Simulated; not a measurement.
# CrF3: one geometry, two states, part 2 of 2

An SCF can end in more than one state. Here CrF3, a crystal from a database, its volume scaled a little, is run from each state found earlier: which lies lowest, and what else changes?

DFT, r2SCAN, with U_eff = 2.16 eV on Cr d, plane waves, PAW. Earlier steps stand in the parts before.

### Step 4. State B: the run

The input, input.yaml:

```yaml
crystal:
  lattice:
    - [2.33129585, 1.34597881, 4.42189857]
    - [-2.33129585, 1.34597881, 4.42189857]
    - [0.0, -2.69194754, 4.42189857]
  atoms:
    - { symbol: Cr, position: [0.0, 0.0, 0.0], spin: 3.0 }
    - { symbol: Cr, position: [0.5, 0.5, 0.5], spin: -3.0 }
    - { symbol: F, position: [0.909, 0.591, 0.25] }
    - { symbol: F, position: [0.25, 0.909, 0.591] }
    - { symbol: F, position: [0.591, 0.25, 0.909] }
    - { symbol: F, position: [0.091, 0.409, 0.75] }
    - { symbol: F, position: [0.75, 0.091, 0.409] }
    - { symbol: F, position: [0.409, 0.75, 0.091] }
  symmetry: { detect: false, time_reversal: true }
kpoints:
  mp_grid: { grid: [5, 5, 5], shift: [0, 0, 0] }
magnetization:
  spin_polarized: true
scf:
  occupations: { method: fermi_dirac }
  lower_state_search: "off"
  max_iter: 200
hamiltonian:
  pseudopotentials: { kind: paw }
  xc: r2scan
  hubbard:
    projectors: all-electron-ortho-atomic
    sites: [{ species: Cr, l: d, u_eff: 2.16 }]
total_charge: -2
basis:
  ecutwfc: 500
  fft_grid_basis: typed
output:
  forces: true
  stress: true
  eigenvalues: true
  bader: true
  populations: true
  elf: true
  write_potential: true
  volumetric_format: npy
  dos:
    e_range: [-12, 8]
    de: 0.05
    projected: { site_lists: { Cr: [Cr], F: [F] } }
checkpoint:
  read: saved_state
```

Standard output:

```text
Warning: RAYON_NUM_THREADS=1 ignored (pool sized by the plan → 1); use --threads N
Cr: projections on atomic orbitals take those of the free atom [Ne] 3s2 3p6 3d5 4s1, of charge +0.00 (hamiltonian.pseudopotentials.projection_atoms); the dataset's partial waves leave at most 7.0e-7 of an orbital's norm unspanned inside its sphere
F: projections on atomic orbitals take those of the free atom [He] 2s2 2p5, of charge +0.00 (hamiltonian.pseudopotentials.projection_atoms); the dataset's partial waves leave at most 1.6e-8 of an orbital's norm unspanned inside its sphere
Engine: dft, x86_64-unknown-linux-gnu
Pseudopotentials: kind: paw
Pseudopotential: Cr, paw, valence charge 14, recommended cutoff 500 eV (meta_gga), Cr.paw
Pseudopotential: F, paw, valence charge 7, recommended cutoff 500 eV (meta_gga), F.paw
Functional definition: r2SCAN
  parameter k0 = 0.174
  parameter k1 = 0.065
  parameter a1 = 4.9479
  exchange = r2scan_x(k0 = k0, k1 = k1, a1 = a1)
  correlation = r2scan_c
Crystal: 8 atoms, lattice volume = 83.252 Å³
Basis set: ecut = 500 eV, 2123 PW (Γ), exchange–correlation on 160×160×160 points (64 copies of the dense FFT grid, shifted against one another)
Bands: 47, of which v1, the nominal top of the filled ones, is band 36 counted from 1 (35 counted from 0)
Symmetry: 1 space group operations
k-points: 63 of 125 (time reversal used)
Non-local potential: Cr, projectors of the file, l = 0: 3, l = 1: 2, l = 2: 3, l = 3: 1
Non-local potential: F, projectors of the file, l = 0: 2, l = 1: 2, l = 2: 1
PAW form: soft (Blöchl's): semilocal exchange-correlation on the pseudo side does not see the compensation charge
PAW frozen core: Cr, regenerated for the run's functional (the file was generated under x = pbe(κ = 0.804, μ = 0.2195149727645171), c = pbe(β = 0.06672455060314922))
PAW frozen core: F, regenerated for the run's functional (the file was generated under x = pbe(κ = 0.804, μ = 0.2195149727645171), c = pbe(β = 0.06672455060314922))
PAW one-centre angular grid: Cr, 590 points (default); XC on 160 Gauss nodes
PAW one-centre angular grid: F, 302 points (default); XC on 160 Gauss nodes
Initial density: read from a saved state, or passed on in memory by an earlier SCF of this step, an earlier step, the calling program or the single point that the run made first
Starting moments: Σ|m| = 6 μB on 2 of 8 sites; this step starts from the density that it was given
Initial wavefunctions: pseudopotential atomic-orbital guess
Functional: x = r2scan, c = r2scan; τ floored in thin density (d = 2e-4 eV/Å³)
iter 1 solved again at ethr=1.01e-5 eV; its pass at ethr=3.10e-3 eV (dr2=7.24e-3 eV) is discarded
SCF iter   1: F=-11608.774341 eV  HF=-11608.304194 eV  |F-HF|=4.70e-1  |Δ(HF+E_count)|=         —  Δρ=7.22e-3 (↑7.22e-3 ↓7.22e-3)  dr2=7.14e-3  dr2_τ=9.42e-3  dr2_m=1.29e-2  M=-0.000 μB ∫|m|=7.628 μB  β_m=1.00  ethr=1.01e-5  ⟨swp⟩=2.0  Hψ=31632  notcnv=0
preconditioner: auto → Resta (q_TF=auto, 2.663 Å⁻¹)  ε∞=3.9  [insulator: Δε(μ)=1.696 eV  Ē_g=17.920 eV  σ=0.100 eV  W_gap=1.00  n_scr=20 (ndim 8)  ℏωp=30.5 eV  f_vac=0.056  D(μ)=0.00/eV (n_scr^D=0)  ε∞_Penn≈3.9]
spin=Collinear: Resta preconditioning applied to the charge; magnetization (m = ρ↑ − ρ↓) channel mixes plain (no charge-response kernel on spin).
SCF iter   2: F=-11608.788282 eV  HF=-11608.753203 eV  |F-HF|=3.51e-2  |Δ(HF+E_count)|=   4.49e-1  Δρ=4.28e-3 (↑4.28e-3 ↓4.28e-3)  dr2=3.76e-3  dr2_τ=3.56e-3  dr2_m=1.93e-4  M=-0.000 μB ∫|m|=7.615 μB  β_m=1.00  ethr=9.91e-6  ⟨swp⟩=2.0  Hψ=12348  notcnv=0  κ⁻¹=1.0e0(r=1)
SCF iter   3: F=-11608.789542 eV  HF=-11608.788514 eV  |F-HF|=1.03e-3  |Δ(HF+E_count)|=   3.53e-2  Δρ=8.02e-4 (↑8.02e-4 ↓8.01e-4)  dr2=1.93e-4  dr2_τ=1.28e-4  dr2_m=8.79e-6  M=-0.000 μB ∫|m|=7.615 μB  β_m=1.00  ethr=5.22e-6  ⟨swp⟩=2.0  Hψ=12348  notcnv=0  κ⁻¹=9.1e-2(r=2)
SCF iter   4: F=-11608.789611 eV  HF=-11608.789613 eV  |F-HF|=2.16e-6  |Δ(HF+E_count)|=   1.10e-3  Δρ=1.85e-4 (↑1.85e-4 ↓1.84e-4)  dr2=4.74e-5  dr2_τ=3.16e-6  dr2_m=2.45e-7  M=-0.000 μB ∫|m|=7.615 μB  β_m=0.30  ethr=2.68e-7  ⟨swp⟩=2.0  Hψ=10962  notcnv=0  κ⁻¹=1.9e-3(r=3)
SCF iter   5: F=-11608.789620 eV  HF=-11608.789623 eV  |F-HF|=3.10e-6  |Δ(HF+E_count)|=   1.03e-5  Δρ=7.05e-5 (↑7.05e-5 ↓7.03e-5)  dr2=7.53e-6  dr2_τ=4.17e-7  dr2_m=2.32e-7  M=0.000 μB ∫|m|=7.615 μB  β_m=0.30  ethr=6.58e-8  ⟨swp⟩=2.0  Hψ=9057  notcnv=0
Mixer restart at iter 5: flushing history
spin-set hold released at iteration 5 (settled: charge residual and site-moment steps within their bounds): the magnetisation degrees of freedom join the quasi-Newton model from the next iteration; the mixer history was flushed
SCF iter   6: F=-11608.789624 eV  HF=-11608.789623 eV  |F-HF|=4.94e-7  |Δ(HF+E_count)|=   3.99e-7  Δρ=3.70e-5 (↑3.70e-5 ↓3.70e-5)  dr2=2.07e-6  dr2_τ=1.12e-7  dr2_m=9.24e-8  M=0.000 μB ∫|m|=7.614 μB  β_m=0.30  ethr=1.05e-8  ⟨swp⟩=3.0  Hψ=9134  notcnv=0  κ⁻¹=1.0e0(r=1)
SCF iter   7: F=-11608.789624 eV  HF=-11608.789624 eV  |F-HF|=4.22e-7  |Δ(HF+E_count)|=   7.21e-7  Δρ=1.78e-5 (↑1.78e-5 ↓1.78e-5)  dr2=5.97e-7  dr2_τ=3.14e-8  dr2_m=3.65e-8  M=-0.000 μB ∫|m|=7.614 μB  β_m=0.30  ethr=2.88e-9  ⟨swp⟩=2.1  Hψ=8597  notcnv=0  κ⁻¹=4.7e-2(r=2)
SCF iter   8: F=-11608.789624 eV  HF=-11608.789624 eV  |F-HF|=9.70e-8  |Δ(HF+E_count)|=   4.08e-7  Δρ=9.91e-6 (↑9.91e-6 ↓9.86e-6)  dr2=2.27e-7  dr2_τ=8.17e-9  dr2_m=1.47e-8  M=-0.000 μB ∫|m|=7.614 μB  β_m=0.30  ethr=8.30e-10  ⟨swp⟩=2.0  Hψ=10332  notcnv=0  κ⁻¹=1.6e-2(r=3)
SCF iter   9: F=-11608.789624 eV  HF=-11608.789624 eV  |F-HF|=2.04e-8  |Δ(HF+E_count)|=   1.27e-7  Δρ=3.88e-6 (↑3.88e-6 ↓3.84e-6)  dr2=1.18e-8  dr2_τ=1.35e-9  dr2_m=2.21e-9  M=0.000 μB ∫|m|=7.614 μB  ethr=1.39e-10  ⟨swp⟩=8.5  Hψ=32434  notcnv=0
SCF 1 converged in 9 iterations: F = -11608.789624 eV  dr2 = 1.18e-8
this state was not tested for a lower state beside it, because the mixer in use, unlike msr1, does not test its closes by its own steps (another_mixer; see scf.mixing.algorithm and scf.lower_state_search)
SCF converged after 9 iterations
Magnetization: 0.0000 μB (36.0000 up, 36.0000 down)
Absolute magnetization: 7.6126 μB (∫|ρ↑−ρ↓|, with the PAW one-centre terms)
Spin contamination: 3.9393 ħ² per cell (⟨S²⟩ above its minimum at these occupations)
Per-site moments (μB) at R_I (Å): [(2.9908822321147905, 0.7808488612210669), (-2.990882215757844, 0.7808488612210671), (1.4804879152418393e-6, 0.7808494543244225), (0.031083853897127513, 0.7808488612210674), (-0.031085327673610493, 0.7808488612210669), (1.4807629994506268e-6, 0.7808494543244225), (0.03108385401883218, 0.7808488612210671), (-0.031085328150447893, 0.7808488612210669)]
Free energy (F): -11608.789624 eV
Harris-Foulkes:  -11608.789624 eV  (|F-HF|=2.04e-8)
Internal energy: -11608.789377 eV  (E = F + TS)
E sigma→0 (E₀):  -11608.789500 eV
Entropy (-TS):   -0.000248 eV (-0.031 meV/atom)
Fermi energy:    11.519054 eV
--- Per-component energies (eV) ---
  E_band       = -745.215126
  E_kinetic    = 1984.408011
  E_local      = -6999.386387  (includes V_loc(G=0)·N_el)
  E_nonlocal   = 632.299631
  E_hartree    = 2817.806698
  E_xc         = -767.124117
  E_vxc        = -1119.066851  (∫ρ·V_xc dr)
  E_hubbard    = 1.411304  (on-site DFT+U / exact-exchange correction)
  E_vhub       = -7.091710  (the Hubbard potential's part of the band-sum identity)
  E_paw        = -3651.288822  (= ΣΔE_a)
  E_vpaw       = -948.336914  (= ΣTr[D̂ρ^β])
  E_aug_tail   = 0.007262  (compensation charges beyond the density's cutoff)
  E_vtau       = 76.340330  (kinetic-family band-sum trace: ∫τ·v_τ [+ j·A + Jᵃ·Aᵃ] dr)
  E_ewald      = -5626.189953
  E_core_change = -0.733004  (= ΣΔE_core)
  E_smearing   = -0.000248  (= −TS)
  E_closure    = 0.000000  (closes the sum)
  E_deformation_potential = -28.806406  (in the stress; not in F)
  Σ components = -11608.789624   (vs F -11608.789624, Δ=0.00e0)
--- Forces (eV/Å), atoms counted from 1 ---
  atom   1  Cr    -0.00000003     0.00000003     0.00000001
  atom   2  Cr    -0.00000005    -0.00000004    -0.00000001
  atom   3  F      1.96768971    -0.00007932    -0.00006916
  atom   4  F      0.64751188     2.10568314    -1.33510139
  atom   5  F      0.64756833    -2.10574397     1.33516879
  atom   6  F     -1.96768970     0.00007932     0.00006916
  atom   7  F     -0.64751188    -2.10568315     1.33510140
  atom   8  F     -0.64756832     2.10574399    -1.33516878
  max |Σ_I F_I| component: 6.97e-8 eV/Å
--- Stress (GPa, compression-positive) ---
       24.333345      -0.000460      -0.000147
       -0.000466      43.555285      -3.104333
       -0.000163      -3.104359      35.574361
  P = ⅓ Tr σ = 34.4877 GPa (344.877 kbar)
--- Band table (eV; the first three rows and the last of 126) ---
  k-point 0 ↑: bands = ["-65.9434", "-61.2133", "-36.3491", "-36.3405", "-36.3072", "-32.6664", "-31.2560", "-30.9520", "-18.5988", "-17.7533", "-17.5656", "-17.5184", "-17.3442", "-17.1505", "-0.4816", "0.0877", "0.2580", "0.5553", "0.6520", "0.8070", "0.8766", "0.9010", "1.4978", "1.5554", "2.0902", "2.9665", "3.0172", "3.0966", "3.1284", "3.3746", "3.4128", "3.4929", "7.3302", "7.4570", "8.1934", "10.3710", "12.3490", "13.2316", "14.1745", "14.2437", "14.6583", "15.0972", "16.8506", "19.0667", "20.5352", "21.0021", "21.5304"]
  k-point 1 ↑: bands = ["-65.9434", "-61.2132", "-36.3491", "-36.3404", "-36.3073", "-32.6668", "-31.2568", "-30.9530", "-18.4727", "-17.7533", "-17.5531", "-17.5381", "-17.3972", "-17.2300", "-0.2637", "0.0510", "0.2959", "0.3539", "0.5617", "0.6748", "0.9369", "1.2159", "1.5979", "1.9273", "2.2695", "2.7466", "2.8823", "2.9215", "3.0497", "3.1897", "3.3135", "3.3342", "7.3523", "7.4998", "8.1988", "10.4531", "12.4476", "13.9237", "14.1050", "14.1816", "14.5515", "14.9982", "16.7345", "19.4910", "19.8030", "20.4685", "20.7548"]
  k-point 2 ↑: bands = ["-65.9435", "-61.2130", "-36.3491", "-36.3403", "-36.3075", "-32.6675", "-31.2582", "-30.9545", "-18.1545", "-17.8138", "-17.6448", "-17.5219", "-17.4658", "-17.3661", "-0.1496", "0.1278", "0.2533", "0.5517", "0.6594", "0.9282", "1.0648", "1.4202", "1.5746", "1.7680", "2.0497", "2.1827", "2.8279", "2.9869", "3.0698", "3.0952", "3.1525", "3.2053", "7.3832", "7.5646", "8.1874", "10.6212", "12.6315", "13.9741", "14.0809", "14.3543", "14.6922", "15.6908", "16.5988", "17.8571", "19.6116", "19.8081", "20.9687"]
  k-point 62 ↓: bands = ["-65.9430", "-61.2131", "-36.3497", "-36.3406", "-36.3070", "-32.6688", "-31.2571", "-30.9540", "-18.0486", "-17.8669", "-17.6525", "-17.5683", "-17.4787", "-17.3648", "-0.1656", "0.1611", "0.2479", "0.5992", "0.8525", "0.9425", "1.0813", "1.2938", "1.6719", "1.7714", "2.1010", "2.3870", "2.7449", "2.7762", "2.8584", "3.0478", "3.0985", "3.2034", "7.3461", "7.5233", "8.2911", "10.5598", "12.6055", "13.9697", "14.0024", "14.4801", "14.6745", "16.3647", "16.6822", "17.6808", "18.7494", "20.0367", "20.2223"]
Occupation matrices written to <dir>
--- Löwdin populations: 8 sites ---
  site symbol       q [e]    m [muB]
     0     Cr     12.9079     3.6213
     1     Cr     12.9079    -3.6213
     2      F      7.6592     0.0000
     3      F      7.6387     0.0382
     4      F      7.6387    -0.0382
     5      F      7.6592     0.0000
     6      F      7.6387     0.0382
     7      F      7.6387    -0.0382
  spilling = 0.004320 (of n_electrons = 72.000000)
--- Bader charges: 8 sites ---
  site symbol  charge [e]  shift [e]    m [muB]
     0     Cr      1.5219     0.0023     3.5394
     1     Cr      1.5220     0.0023    -3.5394
     2      F     -0.8469     0.0009     0.0000
     3      F     -0.8375     0.0007     0.0357
     4      F     -0.8375     0.0007    -0.0357
     5      F     -0.8469     0.0009     0.0000
     6      F     -0.8375     0.0007     0.0357
     7      F     -0.8375     0.0007    -0.0357
  estimated error of the sums over rays = 2.5e-4 e
```

Run time: 2 min. Hardware: 1 thread of an x86-64 CPU, shared host; peak memory 1.1 GiB.

### Step 5. State B: levels and charges

Counts of states in windows (eV from the Fermi level; tetrahedra), total and projected:

```
from    to  total    up  down  Cr d    F p
-9.0  -8.0  11.95  5.97  5.97  0.21  11.64
-8.0  -7.0   0.00  0.00  0.00  0.00   0.00
-7.0  -6.0   0.00  0.00  0.00  0.00   0.00
-6.0  -5.0   0.00  0.00  0.00  0.00   0.00
-5.0  -4.0   2.80  1.41  1.41  2.30   0.45
-4.0  -3.0   3.19  1.59  1.59  2.67   0.46
-3.0  -2.0   0.00  0.00  0.00  0.00   0.00
-2.0  -1.0   0.59  0.29  0.29  0.45   0.09
-1.0   0.0   1.41  0.70  0.70  1.06   0.25
 0.0   1.0   0.66  0.33  0.33  0.55   0.06
 1.0   2.0   1.35  0.67  0.67  1.10   0.15
 2.0   3.0   5.76  2.88  2.88  5.04   0.35
 3.0   4.0   2.85  1.43  1.43  2.07   0.27
 4.0   5.0   1.34  0.67  0.67  0.62   0.10
```

On the mesh the valence top lies at -0.86 eV and the conduction bottom at 0.83 eV on this scale.

Gathered by element (positive charge: electrons given up): Löwdin charges also hold the electrons that the projection spills.

| element | atoms | Bader charge (e) | Bader volume (Å³) | Löwdin charge (e) | Bader moment, size (μB) |
| --- | --- | --- | --- | --- | --- |
| Cr | 2 | +1.52 | 7.6 | +1.09 | 3.54 |
| F | 6 | -0.85 to -0.84 | 11.3 to 11.4 | -0.66 to -0.64 | 0.00 to 0.04 |

The Löwdin projection spills 0.4 % of the electrons and depends on the orbitals chosen; where it disagrees with Bader's partition, neither is an observable.

Occupation eigenvalues of the Hubbard shells:

```csv
atom,shell,spin,eigenvalues
Cr1,d,up,0.18 0.96 0.98 0.99 0.99
Cr1,d,down,0.06 0.07 0.07 0.13 0.16
Cr2,d,up,0.06 0.07 0.07 0.13 0.16
Cr2,d,down,0.18 0.96 0.98 0.99 0.99
```

The main site moments: Cr1 up, Cr2 down.

### Step 6. The states side by side

The summary covers parts 1 to 2.

| state | free energy (meV/atom) | largest site moment (μB) | size of the net moment (μB/cell) | gap (eV) | pressure (GPa) | largest force (eV/Å) | SCF cycles |
| --- | --- | --- | --- | --- | --- | --- | --- |
| A | 0.0 | 3.05 | 8.00 | 0.75 | – | 2.50 | 7 |
| B | 2.5 | 2.99 | 0.00 | 1.69 | – | 2.58 | 9 |

The cell is charged, so the pressure depends on the background and is left out.

**Reading.** State A wins by 2.5 meV per atom over B. The atoms are far from rest (forces to 2.6 eV/Å), so order and character hold for this geometry alone. Every run converged, so convergence alone does not show that a state is the lowest.

Caveats: charged cell with a uniform background.
